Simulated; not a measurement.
SnPt3: checking dH/dP = V

The calculation used DFT PBEsol, scalar-relativistic, plane waves, PAW. Settings: 420 eV cutoff, 10×10×10 k-mesh, Gaussian smearing of 0.10 eV, no spin polarisation.

Starting point, cell and atoms relaxed:

```yaml
crystal:
  lattice:
    - [4.00638, 0.00000, 0.00000]
    - [0.00000, 4.00638, 0.00000]
    - [0.00000, 0.00000, 4.00638]
  atoms:
    - { symbol: Sn, position: [0.00000, 0.00000, 0.00000] }
    - { symbol: Pt, position: [0.00000, 0.50000, 0.50000] }
    - { symbol: Pt, position: [0.50000, 0.00000, 0.50000] }
    - { symbol: Pt, position: [0.50000, 0.50000, 0.00000] }
```

Cell and atoms were relaxed at each target pressure within the start's symmetry (Pm-3m), at zero temperature; other phases can be more stable under pressure. H = E + PV with P the target; E is the free energy at the smearing used, whose derivative the pressure is, per atom and counted from zero pressure. The mesh named is that at zero pressure; some other pressures ran on another.

Spin–orbit coupling is left out, which can shift energies with elements as heavy as these.

```
P (GPa) V (Å³/atom) E − E0 (meV) H − H0 (meV)
      0       16.077           0.0           0.0
      3       15.874           1.8         299.1
      8       15.569          12.2         789.6
     15       15.197          38.7        1461.5
     30       14.545         129.0        2852.4
     60       13.593         391.6        5482.1
```

Thermodynamics gives dH/dP = V along a relaxed path. Integrate V over P by the trapezoid rule and compare with the computed enthalpies.

With 1 eV/Å³ = 160.22 GPa, each step adds the mean volume times ΔP / 160.22:
| P (GPa) | ∫V dP (meV) | H − H0 (meV) | difference (meV) |
| --- | --- | --- | --- |
| 3 | 299.1 | 299.1 | 0.1 |
| 8 | 789.8 | 789.6 | 0.2 |
| 15 | 1461.9 | 1461.5 | 0.4 |
| 30 | 2854.1 | 2852.4 | 1.7 |
| 60 | 5488.4 | 5482.1 | 6.3 |

V(P) curves upward, so the trapezoid rule runs high; integrating a smooth curve through the same points (P as a polynomial of degree 4 in ln V) puts that excess at about 7.1 meV at 60 GPa, against the 6.3 meV found.

At 60 GPa, how much of the enthalpy change is stored energy and how much is the PV term?

E rises by 392 meV/atom and PV is 60 × 13.593 / 160.22 = 5091 meV/atom, so PV makes 93 % of ΔH. So between rival structures at high pressure a small difference in volume can outweigh the difference in energy: 1 % of this volume is worth 50.9 meV/atom at this pressure.

What bulk modulus do the lowest pressures give?

From the pressures that the runs reached, -3.00 GPa (16.294 Å³) and 2.98 GPa (15.874 Å³), B = −ΔP/Δln V = 5.98 / 0.0261 = 229 GPa, a mean over that range.

Time and hardware: 7 of the runs behind this (inputs of 4 atoms) needed 29 to 69 s of wall time each (median 38 s), on one thread of Arm Neoverse V2 or Intel Xeon at 2.5 GHz (Skylake/Cascade Lake). Among them: PBEsol cell relaxation, 69 s. Launch command: `dft run input.yaml --threads 1 --pin off --max-ram 2560MiB --backend cpu --events-out ev --progress --plain --runs-dir out`. The hosts were shared, so the times are rough. The program was a development build.
